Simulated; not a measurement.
Crystal: NiO2.

```
CELL_PARAMETERS angstrom
2.79878 0.00000 0.00000
-1.39939 2.42382 0.00000
0.00000 0.00000 4.61827
ATOMIC_POSITIONS crystal
Ni 0.00000 0.00000 0.50000
O 0.33333 0.66667 0.29396
O 0.66667 0.33333 0.70604
```

The cell comes from a database or a generator and needn't be the stable form of this composition.

Base run:

```yaml
Program: an electronic-structure code
Functional: LDA
Potentials_or_basis: all-electron LAPW, scalar-relativistic
Cutoff: 440 eV (chosen from the basis error)
Basis_error_allowed: 0.002 eV/atom
k_mesh: 11 × 11 × 6
Occupations: fermi-dirac, width 0.05 eV
Spin: collinear spin, ferromagnetic start
Starting_moments: "[1.0, 0.0, 0.0] μB"
```

Its results: band gap on the k mesh 0.83 eV, indirect (least direct gap 1.09 eV); pressure -11.0 GPa; net moment 0.00 μB per cell; largest force 0.856 eV/Å.

Question: The run is repeated on the same cell with these changes: functional from LDA to r2SCAN. What comes out?

Answer: Band gap on the k mesh 1.39 eV, indirect (least direct gap 1.62 eV); pressure -5.2 GPa; net moment 0.00 μB per cell; largest force 0.415 eV/Å.

r2SCAN gives the wider gap, since meta-GGAs in the generalised Kohn-Sham scheme recover part of the derivative discontinuity.

Caveats: the starting moments weren't kept.

A k mesh can miss the band edges.

Wall time of the runs with 3 atoms in the input: LDA band structure, 48 s; r2SCAN band structure, 76 s. They ran on 4 threads of Intel Xeon at 2.5 GHz (Skylake/Cascade Lake). The times give a sense of scale, and aren't a controlled comparison. The hosts were shared, so the times are rough. The program was a development build.
